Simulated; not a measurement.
RbIO₃ (R3m), stationary points along a deformation path

The calculation used DFT PBE, scalar-relativistic, plane waves, PAW. Cutoff 420 eV, Γ-centred 6×6×6 k-points, Gaussian smearing of 0.05 eV. No spin polarisation. Energies are free energies at this smearing, counted from the undisturbed cell; pressure is positive in compression.

Reference structure (as given, not relaxed at this level; it stands at 4.0 GPa, and it needn't be the usual structure):

```
Rb I O
1.0
     3.18773    1.84044    2.62211
    -3.18773    1.84044    2.62211
     0.00000   -3.68087    2.62211
Rb I O
1 1 3
Cartesian
  0.0000 0.0000 4.0562
  0.0000 0.0000 0.0083
  -1.8024 1.0406 1.7699
  0.0000 -2.0812 1.7699
  1.8024 1.0406 1.7699
```

At fixed volume and fractional coordinates, lengths along (0.000, 0.000, 1.000) are scaled against those across it; ρ is that ratio over its starting value. V = 18.460 Å³/atom. Δσ is the stress along the axis less the mean stress across it (compression positive).

| ρ | ΔE (meV/atom) | Δσ (GPa) | space group |
| --- | --- | --- | --- |
| 0.850 | 53.3 | 10.01 | R3m |
| 0.920 | 10.1 | 4.32 | R3m |
| 0.960 | 0.7 | 1.50 | R3m |
| 1.000 | 0.0 | -1.07 | R3m |
| 1.100 | 29.0 | -6.79 | R3m |
| 1.200 | 91.3 | -11.84 | R3m |

**Question.** How does the stress give the slope of the energy, and where is the energy stationary?

**Answer.** Along the path d ln(length) is 2/3 d ln ρ on the axis and −1/3 d ln ρ across it, so dE/d ln ρ = −(2/3) V Δσ: the energy falls with ρ where Δσ is positive. Δσ vanishes or changes sign between ρ = 0.960 and 1.000, a minimum (near 0.98 by linear interpolation). Pairs of stationary points between two samples would go unseen, and could change a minimum read from distant neighbours into a maximum.

**Question.** Integrate that slope from ρ = 1 to 0.850 by the trapezoid rule.

**Answer.** With V/N in Å³ and 1 eV/Å³ = 160.2 GPa the slopes at ρ = 1.000, 0.960, 0.920, 0.850 are 83, -116, -332, -769 meV/atom per unit of ln ρ. The steps add 0.7 + 9.5 + 43.6 = 53.7 meV/atom, against 53.3 from the energies; the trapezoid rule misses the curvature of the slope within each step.

Forces appear on the atoms along this scan, and letting them relax would lower the energy and soften the response.

Run times: 6 of the runs behind this (PBE single point; inputs of 5 atoms) needed 14 s of wall time each, on one thread (processor not recorded). The program was a development build.
